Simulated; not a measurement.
PbSe, one structure, two calculations

Cell: a computed structure from the Materials Project (it need not be an observed phase) whose atoms were relaxed with PBE, the cell held.

Space group Pnma (No. 62); a = 13.2198, b = 4.4565, c = 4.4152 Å.

```
site  Wyckoff  site symmetry       x       y       z
  Pb       4c            .m.  0.8597  0.7500  0.7456
  Se       4c            .m.  0.6366  0.7500  0.7498
```

One atom of each set is listed.

First run. Level of theory: DFT, PBE, plane waves and PAW, scalar-relativistic, 420 eV cutoff, Γ-centred 3×8×8 k-points, Fermi–Dirac smearing 0.01 eV.

```json
{"site": "Pb", "V_zz (10²¹ V/m²)": "-2.39", "η": "0.15"}
{"site": "Se", "V_zz (10²¹ V/m²)": "-0.57", "η": "0.43"}
```

Second run. The same atoms and settings, except that the functional is r2SCAN and the cutoff is 500 eV.

Problem. What does the second run give?

Solution. 

```json
{"site": "Pb", "V_zz": "-3.66", "η": "0.09", "change of V_zz": "-1.27"}
{"site": "Se", "V_zz": "0.83", "η": "0.88", "change of V_zz": "–"}
```

The largest change of V_zz along a kept axis is on Pb, from -2.39 to -3.66. In per cent, |V_zz| changes by +53 on Pb (all sites that start above 0.5, bar those whose gradient vanishes or changes sign or whose main axis turns by over 40°). On Se the largest principal value lies along another axis in the second run, so the two V_zz can't be compared directly.

For the first run: Spin–orbit coupling is left out, which by the program's warning shifts gradients at and beside heavy atoms such as Pb by some per cent, and by up to a factor of two. With a gap of 1.0 eV on this mesh, small gradients can still move by 0.1 × 10²¹ V/m² or more as the k-mesh gets denser.
For the second run: Spin–orbit coupling is left out, which by the program's warning shifts gradients at and beside heavy atoms such as Pb by some per cent, and by up to a factor of two.

Of two timed runs behind this (inputs of 8 atoms), the shorter took 3 min of wall time and the longer 7.7 min, on one thread of Arm Neoverse V1. Launch command: `dft run input.yaml --threads 1 --pin off --max-ram 3072MiB --backend cpu --events-out ev --progress --plain --runs-dir out`. The hosts were shared, and the program was a development build.
